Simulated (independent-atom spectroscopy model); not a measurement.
Simulated without chemical shifts from Dirac-Slater cross sections, dipole angular factors and TPP-2M paths; analyser transmission is flat. The TPP-2M gap parameter is set to 0, which shortens the paths if the solid is an insulator. Listed are full shells bound by more than 14 eV, with kinetic energy above 150 eV and area above 1 % of the strongest (a doublet is listed only if both partners pass the cuts on binding and kinetic energy, and then whole if its stronger partner passes 1 %); Auger lines and the 2s levels of N, O and F are left out, and shallow levels are bands in real solids. Conditions: photon energy 1486.7 eV, 90° between source and analyser; density 11.479 g/cm³.

Question: Which composition gives this spectrum?

| binding energy (eV) | relative intensity |
| --- | --- |
| 16.8 | 2.6 |
| 19.3 | 1.3 |
| 29.2 | 8.3 |
| 29.8 | 5.7 |
| 34.3 | 1.4 |
| 51.7 | 11.3 |
| 65.3 | 4.9 |
| 71.2 | 83.9 |
| 74.5 | 65.9 |
| 101.7 | 5.2 |
| 102.5 | 19.5 |
| 105.3 | 13.5 |
| 120.8 | 25.2 |
| 124.9 | 13.0 |
| 180.1 | 13.5 |
| 196.0 | 14.9 |
| 205.8 | 7.2 |
| 274.7 | 6.1 |
| 314.6 | 100.0 |
| 331.6 | 66.7 |
| 519.4 | 46.1 |
| 609.1 | 16.0 |
| 725.4 | 14.0 |
| 836.0 | 76.9 |
| 853.0 | 52.0 |
| 1128.0 | 24.2 |
| 1209.0 | 9.3 |
| 1217.0 | 79.3 |
| 1248.1 | 38.0 |

In this model the signal per atom, relative to the largest, is 1.00 for the peak at 836.0, 0.515 for the peak at 1217.0, 0.650 for the peak at 314.6.

A. La₂Ge₂Pt
B. LaGe₂Pt₂
C. LaGe₁₂Pt₄
D. LaGePt

Answer: B. Assignments: 16.8 La 5p3/2, 19.3 La 5p1/2, 29.2 Ge 3d5/2, 29.8 Ge 3d3/2, 34.3 La 5s, 51.7 Pt 5p3/2, 65.3 Pt 5p1/2, 71.2 Pt 4f7/2, 74.5 Pt 4f5/2, 101.7 Pt 5s, 102.5 La 4d5/2, 105.3 La 4d3/2, 120.8 Ge 3p3/2, 124.9 Ge 3p1/2, 180.1 Ge 3s, 196.0 La 4p3/2, 205.8 La 4p1/2, 274.7 La 4s, 314.6 Pt 4d5/2, 331.6 Pt 4d3/2, 519.4 Pt 4p3/2, 609.1 Pt 4p1/2, 725.4 Pt 4s, 836.0 La 3d5/2, 853.0 La 3d3/2, 1128.0 La 3p3/2, 1209.0 La 3p1/2, 1217.0 Ge 2p3/2, 1248.1 Ge 2p1/2. Intensity over signal per atom gives La 76.9/1.00 ≈ 77, Ge 79.3/0.515 ≈ 150, Pt 100.0/0.650 ≈ 150, in the ratio 1 : 2 : 2.
